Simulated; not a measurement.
## TlI: do energies and stresses tell the same story?

All numbers below come from an electronic-structure code, DFT LDA, scalar-relativistic, plane waves, PAW.

Plane waves to 420 eV, a k mesh through Γ of 8×8×8 on the computed 2-atom cell and Gaussian smearing (0.02 eV); no spin polarisation.

Relaxed cell: Pm-3m, a = 4.064 Å, b = 4.064 Å, c = 4.064 Å, α = 90.00°, β = 90.00°, γ = 90.00°, 2 atoms in the primitive cell. Whether it is the stable form of this composition wasn't checked.

Energies at zero smearing and pressures from the stress tensor, at volumes with shape and atoms relaxed:
| V (Å³/atom) | E − E(first) (meV/atom) | P (GPa) |
| --- | --- | --- |
| 31.542 | 0.00 | 2.03 |
| 32.549 | -9.13 | 0.91 |
| 33.556 | -11.86 | -0.02 |
| 34.562 | -9.27 | -0.79 |
| 35.569 | -2.25 | -1.43 |

Question: Check P = −dE/dV between neighbouring volumes, and get the bulk modulus from the pressures alone.

Answer: With 1 eV/Å³ = 160.2 GPa:
```
middle V (Å³/atom)  −ΔE/ΔV (GPa) mean P (GPa)
            32.046         1.453         1.469
            33.052         0.434         0.448
            34.059        -0.412        -0.401
            35.066        -1.117        -1.107
```

The two differ by 0.02 GPa at most. The mean of two end pressures misses the average over a step by about ΔV² P″/12, up to 0.02 GPa here; with that taken off 0.00 GPa remains. Around V = 33.556 Å³/atom, the two neighbours give B = −V ΔP/ΔV = 33.556 × 1.70 / 2.013 = 28.3 GPa, against B0 = 28.2 GPa from the Birch–Murnaghan fit of the energies.

Spin–orbit coupling is left out, which can shift energies with elements as heavy as these.

Cost: 6 runs of about 1.5 core-minutes in all, on AMD EPYC (Zen 3) (shared hosts).